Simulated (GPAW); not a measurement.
Runs of GPAW 26.7.0 on Os. The structure is hexagonal, space group P6_3/mmc (No. 194). The conventional cell has a = 2.734 Å, b = 2.734 Å, c = 4.320 Å, α = 90.00°, β = 90.00°, γ = 120.00°. Os (site symmetry -6m2) has 12 Os at 2.68 to 2.73 Å as nearest neighbours. 

```tsv
task	level	potentials or basis	spin	cell	cutoff (eV)	maxiter	band path	band points	data set	spin axis theta (degrees)	grid spacing	other keys	gap on the mesh (eV)	pressure (GPa)	V0 of scaled cells (Å³/atom)	B0 (GPa)
single point	PBE	GPAW PAW data sets (gpaw-data 1.2.1), pw	off	as given	700	75	-	-	-	-	-	several, not listed	none	5.9	-	-
equation of state	PBE	JTH PAW 2.0, PBE, pw	off	as given	600	150	-	-	Os jth	-	-	-	-	-	14.23	(b)
band structure	SCAN	GPAW PAW data sets (gpaw-data 1.2.1), pw	SOC, no magnetisation	as given	600	150	GMKGALHA,LM,KH	60	-	90	-	-	-	-14.9	-	-
band structure	PBE	JTH PAW 2.0, PBE, pw	off	as given	600	150	GMKGALHA,LM,KH	80	Os jth	-	-	-	-	(a)	-	-
relaxation of cell and atoms	PBEsol+D4	PAW data sets generated in the run's folder for this functional, pw	off	relaxed	600	150	-	-	-	-	-	-	none	0.0	-	-
equation of state	LDA	PAW data sets generated in the run's folder for this functional, pw	off	as given	600	150	-	-	-	-	-	-	-	-	13.55	452
band structure	rSCAN	GPAW PAW data sets (gpaw-data 1.2.1), pw	SOC, no magnetisation	as given	600	150	GMKGALHA,LM,KH	60	-	90	-	-	-	-1.2	-	-
```

Alike in all rows: k mesh 8 × 8 × 5; smearing fermi-dirac 0.05 eV.

Task: Estimate the missing entries.

Result: (a) 7.3; (b) 407.

Caveats: the program truncates these outside data sets (some runs); the cell was scaled at fixed shape and fractional positions, which overstates the stiffness of a crystal with free parameters, most of all of layers and chains (some runs); spin-orbit coupling was added after a scalar SCF, so levels and gaps hold it while energy, forces, pressure and moments don't (some runs); this program's spin-orbit splittings come out too wide for heavy elements (some runs); the PAW data sets were made with another functional, which shifts forces and pressure a little (some runs); spin-orbit coupling is left out, which moves the levels of the heavy elements (some runs); the real-space grid changes only in steps as the cell moves (some runs).

A k mesh can miss the band edges, and rows without SOC leave out spin-orbit coupling on Os.

A gap of «none» marks a metal or a gap under the smearing width.

The runs don't all hold the same shells in valence.

Wall-clock times with 2 atoms in the input: PBE band structure, 20 s; PBE single point, 21 s; PBEsol+D4 cell relaxation, 44 s; PBE equation of state, 62 s; rSCAN band structure, 63 s; SCAN band structure, 70 s; LDA equation of state, 89 s. They ran on one thread of Intel Xeon Platinum 8488C (Sapphire Rapids). The times give a sense of scale, and aren't a controlled comparison. The hosts were shared, so the times are rough.
